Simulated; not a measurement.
One atom moved along a line in TiAl

These are results of DFT PBEsol, scalar-relativistic, plane waves, PAW, not measurements. Cutoff 420 eV, Γ-centred 14×14×14 k-points, Gaussian smearing of 0.15 eV. No spin polarisation. Energies are free energies at this smearing, counted from the undisturbed cell; pressure is positive in compression.

Reference structure (relaxed at this level; it needn't be the usual structure):

```
CELL_PARAMETERS angstrom
-3.15647 3.15647 3.15647
3.15647 -3.15647 3.15647
3.15647 3.15647 -3.15647
ATOMIC_POSITIONS crystal
Ti 0.00000 0.50000 0.50000
Ti 0.50000 0.00000 0.50000
Ti 0.50000 0.50000 0.00000
Ti 0.00000 0.00000 0.00000
Al 0.50000 0.50000 0.50000
Al 0.00000 0.00000 0.50000
Al 0.00000 0.50000 0.00000
Al 0.50000 0.00000 0.00000
```

Atom 5 (Al) is moved by x along the Cartesian unit vector (0.000, 0.000, 1.000); the cell and all other atoms stay fixed. The cell is metallic on the mesh throughout.

Task: Over the sampled range (-0.4500 to 0.3750), is the undisturbed cell the lowest point?

Result: Yes, every other sampled point lies higher.

The scan:

```tsv
x (Å)	ΔE (meV/cell)
-0.4500	684.3
-0.1500	79.5
0.0000	0.0
0.0750	20.0
0.2250	177.2
0.3000	311.6
0.3750	480.9
```

Cost: 7 runs of about 4 core-minutes in all, on AMD EPYC 9R45 (Zen 5) (shared hosts).